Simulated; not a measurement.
The system is BaZn2As2.

```
CELL_PARAMETERS angstrom
-2.05379 2.05379 6.81097
2.05379 -2.05379 6.81097
2.05379 2.05379 -6.81097
ATOMIC_POSITIONS crystal
Ba 0.00000 0.00000 0.00000
As 0.36139 0.36139 0.00000
As 0.63861 0.63861 0.00000
Zn 0.25000 0.75000 0.50000
Zn 0.75000 0.25000 0.50000
```

The cell is a database's computed one.

| Property | Result |
| --- | --- |
| Program | unnamed code |
| Task | relaxation of cell and atoms |
| Functional | revPBE |
| Dispersion | D3(BJ) |
| Potentials or basis | built-in PAW |
| Cutoff | 420 eV (not typed: the program's choice for these potentials) |
| k mesh | 9 × 9 × 9 |
| Occupations | fermi-dirac, width 0.05 eV |
| Spin | no spin polarisation |

At the start: volume 22.98 Å³/atom.

Task: Where does the relaxation end?

Result: It ends after 6 steps and the volume is 21.94 Å³/atom (-4.5 %); space group I4/mmm (No. 139, to 0.05 Å).

The path:
```csv
step,energy change (eV),largest force (eV/Å),volume (Å³)
1,0.0000,0.3654,114.92
2,-0.0463,0.2601,108.33
3,-0.0555,0.0214,110.05
4,-0.0558,0.0107,109.80
5,-0.0558,0.0000,109.70
6,-0.0541,0.0004,109.70
```

Final structure:
```
CELL_PARAMETERS angstrom
-2.02910 2.02910 6.66083
2.02910 -2.02910 6.66083
2.02910 2.02910 -6.66083
ATOMIC_POSITIONS crystal
Ba 0.00000 0.00000 0.00000
As 0.36628 0.36628 0.00000
As 0.63372 0.63372 0.00000
Zn 0.25000 0.75000 0.50000
Zn 0.75000 0.25000 0.50000
```

Caveat: the plane-wave basis is chosen anew once the cell has moved, so the energies of steps on either side of that aren't comparable; the PAW data sets come from PBE, with cores solved anew for the run's functional, which leaves a small shift of forces and pressure.

Cost: the revPBE+D3(BJ) cell relaxation behind this (5 atoms in its input) took 18 s (wall time) on 2 threads of AMD EPYC 9R45 (Zen 5), with a peak memory of 0.65 GiB. The command was `dft run input.yaml --threads 2 --pin off --max-ram 5632MiB --backend cpu --events-out ev --progress --plain --runs-dir out`. The host was shared with other jobs. The program was a development build.
